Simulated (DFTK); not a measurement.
Wanted: the native input for a DFTK 0.8.2 run.

| Item | Value |
| --- | --- |
| Task | single point |
| Functional | PBEsol |
| Potentials or basis | dojo.nc.sr.pbesol.v0_4_1.standard.upf (PBEsol) |
| Cutoff | 1170 eV |
| k mesh | 9 × 9 × 5 |
| Occupations | fermi-dirac, width 0.05 eV |
| Spin | no spin polarisation |
| Valence electrons | Se 16, Ti 12 |
| SCF tolerance on the density | 1e-06 |

The system is TiSe2.

```xyz
3
Lattice="3.5360 0.0000 0.0000 -1.7680 3.0623 0.0000 0.0000 0.0000 6.0040" Properties=species:S:1:pos:R:3 pbc="T T T"
Se    1.7680    1.0208    4.4718
Se    0.0000    2.0415    1.5322
Ti    0.0000    0.0000    0.0000
```

These files were run (other wordings do the same):

run.jl

```julia
using DFTK
using PseudoPotentialData
using Unitful, UnitfulAtomic
using LinearAlgebra, Printf
include("save.jl")
disable_threading()

# lattice vectors are the columns
lattice = austrip(1u"Å") * [         3.536         -1.768            0.0;
                      0.0   3.0622658278            0.0;
                      0.0            0.0          6.004]
symbols   = [:Se, :Se, :Ti]
positions = [[0.6666666667, 0.3333333333, 0.7448],
             [0.3333333333, 0.6666666667, 0.2552],
             [0.0, 0.0, 0.0]]
pseudopotentials = PseudoFamily("dojo.nc.sr.pbesol.v0_4_1.standard.upf")
elements = Dict(s => ElementPsp(s, pseudopotentials) for s in unique(symbols))
atoms    = [elements[s] for s in symbols]

build_model(lattice, positions; symmetries=true) =
    model_DFT(lattice, atoms, positions;
              functionals=PBEsol(),
              temperature=austrip(0.05u"eV"),
              smearing=Smearing.FermiDirac(),
              symmetries)
Ecut  = 43.0  # hartree
kgrid = [9, 9, 5]
tol   = 1e-6
to_GPa = ustrip(uconvert(u"GPa", 1u"hartree/bohr^3"))

model = build_model(lattice, positions)
basis = PlaneWaveBasis(model; Ecut, kgrid)
display(basis)
scfres = self_consistent_field(basis;
                               tol,
                               nbandsalg=AdaptiveBands(model; n_bands_converge=28))
display(scfres.energies)
@printf "Fermi level: %.6f eV\n" ustrip(auconvert(u"eV", something(scfres.εF, NaN)))
forces = compute_forces_cart(scfres)
println("Forces (eV/Å)")
for (s, f) in zip(symbols, forces)
    @printf "%-3s %12.6f %12.6f %12.6f\n" s ustrip.(auconvert.(u"eV/Å", f))...
end
stress = compute_stresses_cart(scfres)
println("Stress (GPa)")
display(round.(stress * to_GPa; digits=4))
println("Levels at the first k-point (eV): ", round.(ustrip.(auconvert.(u"eV", scfres.eigenvalues[1][1:scfres.n_bands_converge])); digits=4))
save_scf!(scfres; forces, stress)
```

Potentials or basis: dojo.nc.sr.pbesol.v0_4_1.standard.upf (PBEsol).

Run with:

```bash
$ julia --threads=1 run.jl  # save.jl only writes the numbers to a file and isn't shown; printed stress counts tension as positive; times include loading and compiling
```

Results of the run:

```json
{"Pressure": "-2.3 GPa", "Largest force": "0.098 eV/Å", "Band gap on the k mesh": "none (metal or under the smearing width)"}
```

Caveat: this functional lacks dispersion, which binds the layers, so the pressure and a relaxed spacing across them are unreliable.

It took 6.5 min on 1 thread of Intel(R) Xeon(R) 6975P-C (Granite Rapids) (shared host), peak memory 2.7 GiB.
